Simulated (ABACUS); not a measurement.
## AgBr: equation of state with LDA

AgBr:

```
Ag Br
1.0
     0.00000    2.87015    2.87015
     2.87015    0.00000    2.87015
     2.87015    2.87015    0.00000
Ag Br
1 1
Cartesian
  0.0000 0.0000 0.0000
  2.8702 2.8702 2.8702
```

* Program: ABACUS 3.10.1
* Task: equation of state
* Functional: LDA
* Potentials or basis: PseudoDojo NC SR 0.4.1 LDA standard
* Cutoff: 1184 eV
* Density cutoff: 4735 eV
* Basis: plane waves
* k mesh: 6 × 6 × 6
* Occupations: fermi-dirac, width 0.05 eV
* Spin: no spin polarisation
* Radial cutoff of the potentials (pseudo_rcut): 7 bohr
* SCF threshold on the density: 1e-08
* Max SCF steps: 100
* Eigensolver: dav
* Mixing: broyden
* Mixing share: 0.7
* Symmetry key: 1
* Bands: 17

```
Equilibrium volume : 21.77 Å³/atom (rough: see the caveat)
Bulk modulus       : 63 GPa (rough)
```

Energy against volume, from the lowest point:
| volume (Å³/atom) | energy (meV/atom) |
| --- | --- |
| 22.225 | 0.00 |
| 23.171 | 13.76 |
| 24.116 | 38.42 |
| 25.062 | 71.36 |

All runs of the series together: 27 s on 4 threads of AMD EPYC 7R43 64-Core Processor (Zen 3) (shared host).

Caveat: the minimum lies near or beyond the end of the volumes run.
